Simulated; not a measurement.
Runs of the program on I. Symmetry: Cmce, No. 64, orthorhombic system. Conventional cell: a = 7.270 Å, b = 4.790 Å, c = 9.793 Å, α = 90.00°, β = 90.00°, γ = 90.00°. I (site symmetry m) has 1 I at 2.68 Å as nearest neighbours.

```csv
task,level,spin,cell,k mesh,points for each segment of the path,gap on the mesh (eV),pressure (GPa),relaxed volume (Å³/atom),largest force (eV/Å)
relaxation of cell and atoms,PBEsol,off,relaxed,7 × 7 × 3,-,0.80,0.0,39.64,-
band structure,PBEsol,off,as given,7 × 7 × 3,14,1.28,(c),-,0.76
band structure,RPBE,off,as given,7 × 7 × 3,14,1.37,3.2,-,0.85
band structure,LDA,off,as given,7 × 7 × 3,14,(a),-0.9,-,0.73
band structure,PBEsol,"SOC, no magnetisation",as given,5 × 5 × 3,14,1.07,0.4,-,0.91
relaxation of cell and atoms,RPBE,off,relaxed,7 × 7 × 3,-,1.22,0.0,(b),-
band structure,LDA,"SOC, no magnetisation",as given,5 × 5 × 3,14,1.01,-0.6,-,0.88
relaxation of cell and atoms,LDA,off,relaxed,7 × 7 × 3,-,0.71,0.0,36.80,0.01
```

Alike in all rows: potentials or basis built-in PAW; cutoff (eV) 420; smearing fermi-dirac 0.05 eV.

Problem. Estimate the missing entries.

Solution. (a) 1.23; (b) 66.83; (c) 0.1.

Caveats: the PAW data sets come from PBE, with cores solved anew for the run's functional, which leaves a small shift of forces and pressure; spin-orbit coupling is left out, which moves the levels of the heavy elements (some runs); odd divisions of the mesh miss points on the zone boundary, where band edges often lie, so the gap on the mesh can be too wide (some runs); the plane-wave basis is chosen anew once the cell has moved, so the energies of steps on either side of that aren't comparable (some runs); the k mesh misses the band edges, so the gap on the mesh is wider than the one along the path (some runs); the volume moved by over 15 % (some runs); the volume moved by +57 % from the deposited cell, more than functionals usually miss (some runs).

A k mesh can miss the band edges, and rows without SOC leave out spin-orbit coupling on I.

Runs at the PBE level aren't shown here.

Timing: 8 timed runs behind this (inputs of 4 atoms) needed 17 s to 3.6 min of wall time each (median 40 s), on 2 threads of Intel Xeon Platinum 8488C (Sapphire Rapids). Among them: RPBE band structure, 17 s; PBEsol band structure, 20 s; PBEsol cell relaxation, 32 s; LDA cell relaxation, 47 s; PBEsol band structure with spin-orbit coupling, 3.5 min; LDA band structure with spin-orbit coupling, 3.6 min. Launch command: `dft run input.yaml --threads 2 --pin off --max-ram 5632MiB --backend cpu --events-out ev --progress --plain --runs-dir out`. The times give a sense of scale, and aren't a controlled comparison. The hosts were shared, and the program was a development build.
